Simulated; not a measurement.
NbW: enthalpy against pressure

NbW, Cmmm, a = 3.228 Å, b = 4.561 Å, c = 4.601 Å. The structure is a Materials Project entry; whether it is the stable form wasn't checked. The program: PBE, PAW, 420 eV, Γ-centred 16×16×10 mesh on 2 atoms, Gaussian smearing 0.10 eV; no spin polarisation. Cell and atoms are relaxed at each pressure, and no other structure is tried, so the rows at high pressure may lie past a change of phase. y is the enthalpy over the state at zero pressure; there V0 = 16.932 Å³/atom. The pressures are the targets, met within 0.01 GPa.

```tsv
P (GPa)	y (eV/atom)
-2.0	-0.2122
0.0	0.0000
2.0	0.2104
5.0	0.5229
10.0	?
20.0	2.0341
40.0	3.9408
```

Q: Fit y = c1 P + c2 P² + c3 P³ to the other rows, say what c1 and c2 mean, and predict the missing value.

A: Least squares on the rows shown. y = 0.10564 P − 0.00021543 P² + 9.3655×10⁻⁷ P³. Since dH/dP = V, c1 is V0: 0.10564 eV/GPa × 160.2 = 16.924 Å³ against 16.932; c2 = −V0/(2B0) gives B0 = 245 GPa, where a Birch–Murnaghan fit to the volumes of the same runs (not shown) gives 234 GPa: a cubic over this range folds the higher terms into c2. At P = 10.0 the fit asked for gives 1.0358 eV/atom. The run gave 1.0356 eV/atom, so the fit is 0.0002 eV/atom too high, a small miss on the scale of the series.

Spin–orbit coupling is left out, which can shift energies with elements as heavy as these.

Time and hardware: 7 of the runs behind this (inputs of 2 atoms) took 54 to 87 s of wall time each (median 65 s), on one thread (processor not recorded). For example: PBE cell relaxation, 87 s. The program was a development build.
